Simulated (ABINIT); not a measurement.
# ZnGeAs2 in ABINIT: convergence with cutoff

Crystal: ZnGeAs2.

```
As Ge Zn
1.0
     4.04554    0.00000    0.00000
     0.00000    4.04554    0.00000
     0.00000    0.00000    5.75165
As Ge Zn
2 1 1
Direct
  0.00000 0.50000 0.24250
  0.50000 0.00000 0.75750
  0.00000 0.00000 0.50000
  0.50000 0.50000 0.00000
```

Measurements of this composition are mostly on another form, of space group No. 122.

* Program: ABINIT 10.8.3 (patched build)
* Task: single point
* Functional: PBE
* Potentials or basis: JTH PAW PBE v2.0
* Cutoff: 245 eV
* k mesh: 7 × 7 × 5
* Occupations: fermi-dirac, width 0.05 eV
* Spin: no spin polarisation

These are the settings of the first run; the series varies cutoff, with any setting tied to it.

Hardware: 1 thread of Arm Neoverse V2 (shared host).

Problem. The values tried are 9 Ha, 11 Ha, 13 Ha, 15.5 Ha, 18.5 Ha, 22 Ha, 25.5 Ha, 29.5 Ha, 35 Ha, loosest first. From which on does the largest force stay within 0.005 eV/Å of the tightest run that finished?

Solution. From 18.5 Ha on.

| cutoff | energy less the tightest run, at zero smearing (meV/atom) | largest force (eV/Å) | SCF cycles | CPU time (s) | peak memory (GiB) |
| --- | --- | --- | --- | --- | --- |
| 9 Ha | 5627.35 | 0.018 | 15 | 48 | 0.17 |
| 11 Ha | 743.51 | 0.026 | 14 | 59 | 0.17 |
| 13 Ha | 95.75 | 0.034 | 16 | 84 | 0.18 |
| 15.5 Ha | 29.24 | 0.030 | 15 | 110 | 0.2 |
| 18.5 Ha | 18.98 | 0.024 | 17 | 150 | 0.21 |
| 22 Ha | 6.34 | 0.022 | 21 | 240 | 0.23 |
| 25.5 Ha | 2.97 | 0.022 | 17 | 240 | 0.25 |
| 29.5 Ha | 2.20 | 0.022 | 24 | 420 | 0.28 |
| 35 Ha | 0.00 | 0.022 | 23 | 550 | 0.32 |

Not settled before the last step: the energy (to 1 meV/atom). The tightest run that finished is the yardstick and may itself not be fully converged.
